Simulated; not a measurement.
## LuH2: convergence with k mesh

Input of the first run (k mesh 3 × 3 × 3); the others differ in this setting and in those tied to it:

input.yaml

```yaml
crystal:
  lattice:
    - [0.0, 2.5165, 2.5165]
    - [2.5165, 0.0, 2.5165]
    - [2.5165, 2.5165, 0.0]
  atoms:
    - { symbol: Lu, position: [0.0, 0.0, 0.0] }
    - { symbol: H, position: [0.75, 0.75, 0.75] }
    - { symbol: H, position: [0.25, 0.25, 0.25] }
hamiltonian:
  xc: pbe
  pseudopotentials: { kind: paw }
kpoints:
  mp_grid: { grid: [3, 3, 3] }
scf:
  occupations: { method: fermi_dirac, width: 0.05 }
output:
  forces: true
  stress: true
  eigenvalues: true
```

Potentials or basis: built-in PAW.

Launch:

```sh
$ dft run input.yaml --threads 2 --pin off --max-ram 5632MiB --backend cpu --events-out ev --progress --plain --runs-dir out
```

Hardware: 2 threads of Arm Neoverse V1 (shared host).

```csv
k mesh,"energy less the tightest run, at zero smearing (meV/atom)",pressure (GPa),SCF cycles,CPU time (s),peak memory (GiB)
3 × 3 × 3,22.49,0.13,6,0.61,0.26
4 × 4 × 4,11.15,-0.66,6,0.73,0.26
5 × 5 × 5,15.39,-0.51,7,0.82,0.27
7 × 7 × 7,-4.89,-0.76,6,1.1,0.27
8 × 8 × 8,3.28,-0.67,6,1.4,0.28
10 × 10 × 10,0.44,-0.71,6,1.9,0.29
13 × 13 × 13,0.99,-0.71,6,3,0.32
15 × 15 × 15,0.00,-0.72,6,4,0.34
```

Against the tightest run, the energy stays within 1 meV/atom from 10 × 10 × 10 on; the pressure stays within 0.1 GPa from 7 × 7 × 7 on. Meshes of other sizes hit other points, so gaps and Fermi surfaces needn't settle smoothly. The tightest run that finished is the yardstick and may itself not be fully converged.

The run has no spin-orbit coupling, so splittings on Lu are missing.
